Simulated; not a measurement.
## Polymorphs of BPd3

Level of theory: DFT PBE, scalar-relativistic, plane waves, PAW. All cells share a 420 eV cutoff and Γ-centred k meshes spaced at most about 0.3 Å⁻¹ (about 0.25 or finer for metals, 2π included). No spin polarisation.

Energies over the elements count from the elements' standard structures at the same level, with no fitted energy shifts.

Temperature and zero-point effects are left out. The comparison covers the computed candidates alone.

Invented guesses and database cells were relaxed alike, and ends that match in structure were merged. ΔE counts from the first row. Coordination counts Pd atoms around B (those within 1.25 times the shortest such distance or 1.15 times the sum of covalent radii; a plus sign parts nearer from farther groups; the shortest distance is added where it is long for a bond). The ends were matched against large subsets of the Crystallography Open Database and the Materials Project, so a missing match doesn't prove that a structure is unreported.

```csv
#,reached from,type and space group,atoms,Å³/atom,coordination,ΔE (meV/atom),gap on mesh (eV),in databases
1,a cell as deposited in COD,Pnma (No. 62),16,13.0,B 6,0,0.00,COD
2,Li3N type (P6/mmm),P6/mmm (No. 191),4,15.8,B 2+6,628,0.00,no match
3,Fe3Ni type (Fm-3m),"BiF3 (D0_3), Fm-3m (No. 225)",4,13.4,B 8+6,677,0.00,no match
4,YPb3 type (Pm-3m),"Cu3Au (L1_2), Pm-3m (No. 221)",4,13.4,B 12 from 2.7 Å,687,0.00,no match
5,Fe3Co type (P4/mmm),P4/mmm (No. 123),4,13.5,B 8+4,715,0.00,no match
6,A15 type (Pm-3n),"A15, Pm-3n (No. 223)",8,13.8,B 12 from 2.7 Å,918,0.00,no match
```

The lowest: Space group Pnma (No. 62), orthorhombic, a = 5.517 Å, b = 7.697 Å, c = 4.889 Å. B is surrounded by 6 Pd at 2.16–2.21 Å; around Pd on a site of symmetry m lie 2 B at 2.16–2.21 Å and 12 Pd at 2.84–2.97 Å; Pd on a site of symmetry 1 is surrounded by 2 B at 2.18–2.19 Å, 11 Pd at 2.74–2.97 Å and 1 B at 2.77 Å. Its energy over the elements is −0.26 eV/atom. It is a structure that the Crystallography Open Database (COD) lists.

```xyz
16
Lattice="5.5167 0.0000 0.0000 0.0000 7.6971 0.0000 0.0000 0.0000 4.8886" Properties=species:S:1:pos:R:3 pbc="T T T"
B     4.8997    1.9243    2.1217
B     3.3753    5.7728    4.5660
B     2.1414    1.9243    0.3226
B     0.6169    5.7728    2.7669
Pd    0.2208    1.9243    4.1101
Pd    2.5375    5.7728    1.6658
Pd    2.9791    1.9243    3.2228
Pd    5.2959    5.7728    0.7785
Pd    0.9884    0.5556    1.5856
Pd    1.7699    7.1416    4.0299
Pd    3.7467    3.2930    0.8587
Pd    4.5283    4.4041    3.3030
Pd    4.5283    7.1416    3.3030
Pd    3.7467    0.5556    0.8587
Pd    1.7699    4.4041    4.0299
Pd    0.9884    3.2930    1.5856
```

The second: Space group P6/mmm (No. 191), hexagonal, a = 4.267 Å, c = 4.002 Å. B is surrounded by 2 Pd at 2.00 Å and 6 Pd at 2.46 Å; Pd on a site of symmetry 6/mmm has 2 B at 2.00 Å; Pd on a site of symmetry -6m2 has 3 Pd at 2.46 Å and 3 B at 2.46 Å. Counting Pd atoms around B, the first has B 6 and the second has B 2+6. Cells relaxed within their symmetry can be saddle points.

```cif
data_structure
_symmetry_space_group_name_H-M 'P6/mmm'
_symmetry_Int_Tables_number 191
_cell_length_a 4.2665
_cell_length_b 4.2665
_cell_length_c 4.0024
_cell_angle_alpha 90.000
_cell_angle_beta 90.000
_cell_angle_gamma 120.000
_cell_volume 63.10
loop_
_atom_site_label
_atom_site_type_symbol
_atom_site_symmetry_multiplicity
_atom_site_Wyckoff_symbol
_atom_site_fract_x
_atom_site_fract_y
_atom_site_fract_z
_atom_site_occupancy
B1 B 1 a 0.00000 0.00000 0.00000 1
Pd1 Pd 1 b 0.00000 0.00000 0.50000 1
Pd2 Pd 2 c 0.33333 0.66667 0.00000 1
```

Some structure types and database cells were kept out of the candidates from the start, so a known form may be missing.
